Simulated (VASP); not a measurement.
NbAl3 under changes of volume

One of the cells (15.716 Å³/atom); the others are scaled copies at fixed shape and fractional positions:

```
Nb Al
1.0
    -1.91502    1.91502    4.28548
     1.91502   -1.91502    4.28548
     1.91502    1.91502   -4.28548
Nb Al
1 3
Direct
  0.00000 0.00000 0.00000
  0.25000 0.75000 0.50000
  0.75000 0.25000 0.50000
  0.50000 0.50000 0.00000
```

The cell comes from a database or a generator and needn't be the stable form of this composition.

```yaml
Program: VASP 6.6.1
Functional: r2SCAN
Potentials_or_basis: VASP PAW PBE potentials, release 64 (Nb_sv, Al)
Cutoff: 520 eV
k_mesh: 8 × 8 × 8
Occupations: fermi-dirac, width 0.05 eV
Spin: no spin polarisation
```

```tsv
volume (Å³/atom)	energy over the lowest point (meV/atom)	pressure (GPa)
15.088	11.62	6.1
15.402	2.83	2.9
15.716	0.00	0.1
16.030	2.56	-2.6
16.345	?	?
```

**Question.** What does the run at 16.345 Å³/atom give?

**Answer.** Energy over the lowest point 10.00 meV/atom; pressure -4.9 GPa.

Worked out: A Birch-Murnaghan fit of order 2 (a polynomial in V^(-2/3)) to the other rows has its minimum at 15.72 Å³/atom with B0 = V·E''(V) = 137 GPa at fixed shape and positions, which overstates the stiffness. It gives 10.03 meV/atom at 16.345 Å³/atom, against the run's 10.00, and -dE/dV = -5.0 GPa, against -4.9.

Energies are extrapolated to zero smearing.

Caveats: the PAW data sets were made with another functional, which shifts forces and pressure a little.

Cost: 5 timed runs behind this (r2SCAN equation of state; inputs of 4 atoms) needed 3 to 4.1 min of wall time each (median 3.4 min), on 2 MPI ranks of AMD EPYC 9R14 (Zen 4). Launch command: `mpirun -np 2 vasp_std > vasp.out`. The hosts were shared with other jobs.
